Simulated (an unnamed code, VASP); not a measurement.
# LiBr: VASP beside the unnamed code

INCAR

```
PREC = Accurate ; ENCUT = 600
EDIFF = 1E-6 ; ISMEAR = 0
SIGMA = 0.1 ; LREAL = F
LASPH = T ; NELM = 80
ALGO = Normal ; ISIF = 3
LWAVE = F ; LCHARG = F
GGA = B5 ; ALDAX = 1.0
AGGAX = 1.0 ; AGGAC = 1.0
ALDAC = 0.0 ; IVDW = 13
VDW_S6 = 1.0 ; VDW_S8 = 2.34076671
VDW_A1 = 0.44488865 ; VDW_A2 = 4.0933009
IBRION = 2 ; NSW = 40
EDIFFG = -0.02
```

LiBr.cif

```cif
data_LiBr
_cell_length_a 5.50130000
_cell_length_b 5.50130000
_cell_length_c 5.50130000
_cell_angle_alpha 90.00000000
_cell_angle_beta 90.00000000
_cell_angle_gamma 90.00000000
_space_group_name_H-M_alt 'Fm-3m'
_space_group_name_Hall '-F 4 2 3'
_space_group_IT_number 225
loop_
_space_group_symop_operation_xyz
'x,y,z'
'-x,-y,-z'
'-y,x,z'
'y,-x,-z'
'-x,-y,z'
'x,y,-z'
'y,-x,z'
'-y,x,-z'
'x,-y,-z'
'-x,y,z'
'-y,-x,-z'
'y,x,z'
'-x,y,-z'
'x,-y,z'
'y,x,-z'
'-y,-x,z'
'z,x,y'
'-z,-x,-y'
'z,-y,x'
'-z,y,-x'
'z,-x,-y'
'-z,x,y'
'z,y,-x'
'-z,-y,x'
'-z,x,-y'
'z,-x,y'
'-z,-y,-x'
'z,y,x'
'-z,-x,y'
'z,x,-y'
'-z,y,x'
'z,-y,-x'
'y,z,x'
'-y,-z,-x'
'x,z,-y'
'-x,-z,y'
'-y,z,-x'
'y,-z,x'
'-x,z,y'
'x,-z,-y'
'-y,-z,x'
'y,z,-x'
'-x,-z,-y'
'x,z,y'
'y,-z,-x'
'-y,z,x'
'x,-z,y'
'-x,z,-y'
'x,y+1/2,z+1/2'
'-x,-y+1/2,-z+1/2'
'-y,x+1/2,z+1/2'
'y,-x+1/2,-z+1/2'
'-x,-y+1/2,z+1/2'
'x,y+1/2,-z+1/2'
'y,-x+1/2,z+1/2'
'-y,x+1/2,-z+1/2'
'x,-y+1/2,-z+1/2'
'-x,y+1/2,z+1/2'
'-y,-x+1/2,-z+1/2'
[... 41 lines left out ...]
'-x+1/2,-y,z+1/2'
'x+1/2,y,-z+1/2'
'y+1/2,-x,z+1/2'
'-y+1/2,x,-z+1/2'
'x+1/2,-y,-z+1/2'
'-x+1/2,y,z+1/2'
'-y+1/2,-x,-z+1/2'
'y+1/2,x,z+1/2'
'-x+1/2,y,-z+1/2'
'x+1/2,-y,z+1/2'
'y+1/2,x,-z+1/2'
'-y+1/2,-x,z+1/2'
'z+1/2,x,y+1/2'
'-z+1/2,-x,-y+1/2'
'z+1/2,-y,x+1/2'
'-z+1/2,y,-x+1/2'
'z+1/2,-x,-y+1/2'
'-z+1/2,x,y+1/2'
'z+1/2,y,-x+1/2'
'-z+1/2,-y,x+1/2'
'-z+1/2,x,-y+1/2'
'z+1/2,-x,y+1/2'
'-z+1/2,-y,-x+1/2'
'z+1/2,y,x+1/2'
'-z+1/2,-x,y+1/2'
'z+1/2,x,-y+1/2'
'-z+1/2,y,x+1/2'
'z+1/2,-y,-x+1/2'
'y+1/2,z,x+1/2'
'-y+1/2,-z,-x+1/2'
'x+1/2,z,-y+1/2'
'-x+1/2,-z,y+1/2'
'-y+1/2,z,-x+1/2'
'y+1/2,-z,x+1/2'
'-x+1/2,z,y+1/2'
'x+1/2,-z,-y+1/2'
'-y+1/2,-z,x+1/2'
'y+1/2,z,-x+1/2'
'-x+1/2,-z,-y+1/2'
'x+1/2,z,y+1/2'
'y+1/2,-z,-x+1/2'
'-y+1/2,z,x+1/2'
'x+1/2,-z,y+1/2'
'-x+1/2,z,-y+1/2'
'x+1/2,y+1/2,z'
'-x+1/2,-y+1/2,-z'
'-y+1/2,x+1/2,z'
'y+1/2,-x+1/2,-z'
'-x+1/2,-y+1/2,z'
'x+1/2,y+1/2,-z'
'y+1/2,-x+1/2,z'
'-y+1/2,x+1/2,-z'
'x+1/2,-y+1/2,-z'
'-x+1/2,y+1/2,z'
'-y+1/2,-x+1/2,-z'
'y+1/2,x+1/2,z'
'-x+1/2,y+1/2,-z'
'x+1/2,-y+1/2,z'
'y+1/2,x+1/2,-z'
'-y+1/2,-x+1/2,z'
'z+1/2,x+1/2,y'
'-z+1/2,-x+1/2,-y'
'z+1/2,-y+1/2,x'
'-z+1/2,y+1/2,-x'
'z+1/2,-x+1/2,-y'
'-z+1/2,x+1/2,y'
'z+1/2,y+1/2,-x'
'-z+1/2,-y+1/2,x'
'-z+1/2,x+1/2,-y'
'z+1/2,-x+1/2,y'
'-z+1/2,-y+1/2,-x'
'z+1/2,y+1/2,x'
'-z+1/2,-x+1/2,y'
'z+1/2,x+1/2,-y'
'-z+1/2,y+1/2,x'
'z+1/2,-y+1/2,-x'
'y+1/2,z+1/2,x'
'-y+1/2,-z+1/2,-x'
'x+1/2,z+1/2,-y'
'-x+1/2,-z+1/2,y'
'-y+1/2,z+1/2,-x'
'y+1/2,-z+1/2,x'
'-x+1/2,z+1/2,y'
'x+1/2,-z+1/2,-y'
'-y+1/2,-z+1/2,x'
'y+1/2,z+1/2,-x'
'-x+1/2,-z+1/2,-y'
'x+1/2,z+1/2,y'
'y+1/2,-z+1/2,-x'
'-y+1/2,z+1/2,x'
'x+1/2,-z+1/2,y'
'-x+1/2,z+1/2,-y'
loop_
_atom_site_label
_atom_site_type_symbol
_atom_site_symmetry_multiplicity
_atom_site_Wyckoff_symbol
_atom_site_fract_x
_atom_site_fract_y
_atom_site_fract_z
_atom_site_occupancy
Br1 Br 4 b 0.5000000000 0.0000000000 0.0000000000 1
Li1 Li 4 a 0.0000000000 0.0000000000 0.0000000000 1
```

File KPOINTS:

```
Automatic mesh
0
Gamma
  5 5 5
```

File POSCAR:

```
Br Li
 1.0000000000000000
     5.5012999999999996    0.0000000000000000    0.0000000000000000
     0.0000000000000000    5.5012999999999996    0.0000000000000000
     0.0000000000000000    0.0000000000000000    5.5012999999999996
 Br  Li 
   4   4
Cartesian
  2.7506499999999994  0.0000000000000000  0.0000000000000000
  0.0000000000000000  2.7506499999999994  0.0000000000000000
  0.0000000000000000  0.0000000000000000  2.7506499999999994
  2.7506499999999994  2.7506499999999998  2.7506499999999998
  0.0000000000000000  0.0000000000000000  0.0000000000000000
  0.0000000000000000  2.7506499999999998  2.7506499999999998
  2.7506499999999998  0.0000000000000000  2.7506499999999998
  2.7506499999999998  2.7506499999999998  0.0000000000000000
```

input.yaml

```yaml
crystal:
  lattice:
    - [5.5013, 0.0, 0.0]
    - [0.0, 5.5013, 0.0]
    - [0.0, 0.0, 5.5013]
  atoms:
    - { symbol: Br, position: [0.5, 0.0, 0.0] }
    - { symbol: Br, position: [0.0, 0.5, 0.0] }
    - { symbol: Br, position: [0.0, 0.0, 0.5] }
    - { symbol: Br, position: [0.5, 0.5, 0.5] }
    - { symbol: Li, position: [0.0, 0.0, 0.0] }
    - { symbol: Li, position: [0.0, 0.5, 0.5] }
    - { symbol: Li, position: [0.5, 0.0, 0.5] }
    - { symbol: Li, position: [0.5, 0.5, 0.0] }
hamiltonian:
  xc: blyp
  pseudopotentials: { kind: paw }
  dispersion: d4
kpoints:
  mp_grid: { grid: [5, 5, 5] }
scf:
  occupations: { method: gaussian, width: 0.1 }
output:
  forces: true
  stress: true
  eigenvalues: true
  write_density: true
  write_potential: true
  elf: true
  volumetric_format: npy
relax:
  f_tol: 0.01
  max_steps: 40
  cell: { stress_tol: 0.05 }
```

Alike in both runs: task relaxation of cell and atoms; functional BLYP; dispersion D4; k mesh 5 × 5 × 5; occupations gaussian, width 0.1 eV; no spin polarisation.

```csv
,VASP,unnamed code
version,VASP 6.6.1,unnamed code
potentials or method,"VASP PAW PBE potentials, release 64 (Br, Li_sv)",unnamed-code PAW
plane-wave cutoff (eV),600,420
valence electrons in the cell,40,40
```

The unnamed code gave:

| Property | Result |
| --- | --- |
| gap on the k mesh at the Fermi level, each at its own relaxed structure (eV) | 5.21 |
| relaxed volume (Å³/atom) | 20.27 |
| relaxed cell length with the largest relative difference (Å) | 5.453 |
| energy change over the relaxation (meV/atom) | -1 |

Problem. Which values does VASP return?

Solution. gap on the k mesh at the Fermi level, each at its own relaxed structure (eV): 5.24; relaxed volume (Å³/atom): 20.26; relaxed cell length with the largest relative difference (Å): 5.452; energy change over the relaxation (meV/atom): -1.

Caveats: the cutoff is under 1.25 times the usual one of these potentials, so pressure, stress and relaxed cells hold a basis-set (Pulay) error (VASP); the PAW data sets were made with another functional, which shifts forces and pressure a little (VASP); odd divisions of the mesh miss points on the zone boundary, where band edges often lie, so the gap on the mesh can be too wide (unnamed code); the plane-wave basis is chosen anew once the cell has moved, so the energies of steps on either side of that aren't comparable (unnamed code); the PAW data sets come from PBE, with cores solved anew for the run's functional, which leaves a small shift of forces and pressure (unnamed code). As with any semilocal functional, this BLYP gap is likely too small.

Cost of the runs:

|  | VASP | unnamed code |
| --- | --- | --- |
| wall time | not given | 4.3 s |
| run on | 1 core | 4 threads |
| processor | Intel Xeon Platinum 8559C (Emerald Rapids) | Arm Neoverse V2 |
| launch command | `mpirun -np 1 vasp_std > vasp.out` | `dft run input.yaml --threads 4 --pin off --max-ram 11264MiB --backend cpu --events-out ev --progress --plain --runs-dir out` |

Each time is that of a single run on a shared host, so it is rough. The unnamed code's time covers its whole relaxation, of 4 steps. The unnamed code was a development build. These times show the scale of the cost.
